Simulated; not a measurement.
**RbBr (Fm-3m): gap, valleys and masses**

```
Rb Br
1.0
     0.00000    3.46173    3.46173
     3.46173    0.00000    3.46173
     3.46173    3.46173    0.00000
Rb Br
1 1
Direct
  0.00000 0.00000 0.00000
  0.50000 0.50000 0.50000
```

Unless marked otherwise, the numbers come from r²SCAN, all-electron LAPW, scalar-relativistic. k mesh 6×6×6, fixed occupations, basis error target 1 meV/atom. The cell was relaxed by PAW under this functional.

Extrema are searched on a 10×10×10 mesh and refined by Newton steps; masses come from band slopes 0.005 Å⁻¹ away, 1/m* = (1/ħ²) d²E/dk², negative for holes (the finite step makes the lightest masses up to about 3 % heavy). k is in units of the reciprocal vectors.

Where are the band edges, and is the gap direct?

The valence maximum lies at Gamma (0.000, 0.000, 0.000) and the conduction minimum at Gamma (0.000, 0.000, 0.000), so the generalised Kohn-Sham gap of 4.890 eV is direct.

What are the electron masses at the edge?

The principal masses are 0.384, 0.384, 0.384 mₑ. One valley has a density-of-states mass (m₁m₂m₃)^(1/3) = 0.384; the direction-averaged conductivity mass 3/Σ(1/mᵢ) is 0.384 mₑ.

Several bands lie at or near the hole edge, or its surface isn't an ellipsoid. What are the masses by direction?

| direction | branch from the edge | its level at the point (eV from the edge) | m*/mₑ |
| --- | --- | --- | --- |
| 100 | 1 | 0.000 | -5.5 |
| 100 | 2 | 0.000 | -5.5 |
| 100 | 3 | 0.000 | -0.618 |
| 110 | 1 | 0.000 | -5.5 |
| 110 | 2 | 0.000 | -2.21 |
| 110 | 3 | 0.000 | -0.742 |
| 111 | 1 | 0.000 | -2.76 |
| 111 | 2 | 0.000 | -2.76 |
| 111 | 3 | 0.000 | -0.796 |
| 11-2 | 1 | 0.000 | -3.67 |
| 11-2 | 2 | 0.000 | -2.89 |
| 11-2 | 3 | 0.000 | -0.733 |

Along the Cartesian direction 100 the conduction slope is 0.09928 eV·Å one step out. What is it four steps out, and what does that say?

0.3962 eV·Å, 3.991 times the first; a parabola would give 4, so the band is nearly parabolic here.

What electronic dielectric constant and refractive index follow from the same bands (independent particles)?

ε∞ = (2.60, 2.60, 2.60), so n ≈ √ε∞ = 1.61 (mean over directions) well under the gap and the normal reflectivity is ((n − 1)/(n + 1))² = 0.055. Local fields, left out here, lower ε∞ by several per cent.

What gap does PAW give in the same cell?

4.891 eV, 1 meV from the LAPW value.

Cells strained by ±0.5 % (all lengths, zz alone, equal engineering shears γ in yz, zx, xy; ions relaxed) give deformation potentials. How do the edge levels move, in eV per unit strain against the centre of the top valence set?

```csv
point,k,side,bands,level (eV),d/dlnV,d/dε_zz,d/dγ,split/ε_zz,split/γ
Gamma,0.00 0.00 0.00,valence,3,0.000,0.00,0.00,0.00*,1.06,2.37
Gamma,0.00 0.00 0.00,conduction,1,4.891,-2.56,-2.56,0.00*,–,–
X,-0.50 0.00 -0.50,valence,2,-0.158,0.07,-0.32,0.00*,0.69,2.07
X,-0.50 0.00 -0.50,conduction,1,6.096,0.97,0.48,0.00*,–,–
X,-0.50 -0.50 0.00,valence,2,-0.158,0.07,0.84,0.00*,0.00,2.07
X,-0.50 -0.50 0.00,conduction,1,6.096,0.97,1.94,0.00*,–,–
L,-0.50 0.00 0.00,valence,2,-0.321,0.83,0.83,-0.67,0.10,2.55
L,-0.50 0.00 0.00,conduction,1,7.216,-2.56,-2.56,0.05,–,–
L,-0.50 -0.50 -0.50,valence,2,-0.321,0.83,0.83,2.01,0.10,0.00
L,-0.50 -0.50 -0.50,conduction,1,7.216,-2.56,-2.56,-0.16,–,–
```

For the triplet at Γ the single level moves against the pair by 3bε_zz and by 3√3 d (γ/2), so b = -0.35 eV and d = -0.91 eV.

Sets with another level within 0.15 eV are left out, since it mixes in under strain; the reference set stays in any case. Entries marked * vanish by symmetry to first order; what they show is the residue of the finite step. These cells use a basis error target of 0.5 meV/atom.

Limits of these numbers: no spin-orbit coupling on heavy atoms; semilocal gaps are low, and what follows the gap (onsets, screening, light masses) shifts with it; without spin-orbit coupling, bands that meet at the valence top are not the light and heavy holes of experiment; the frozen-core PAW files of the compared runs were fitted under PBE, their cores solved anew for this functional.

Timing: 12 timed runs behind this (inputs of 2 atoms) needed 5.7 to 71 s of wall time each (median 12 s), on one thread of Arm Neoverse V2. Among them: r2SCAN band structure, 71 s. Launch command: `dft run input.yaml --threads 1 --pin off --max-ram 3072MiB --backend cpu --events-out ev --progress --plain --runs-dir out`. The hosts were shared, and the program was a development build.
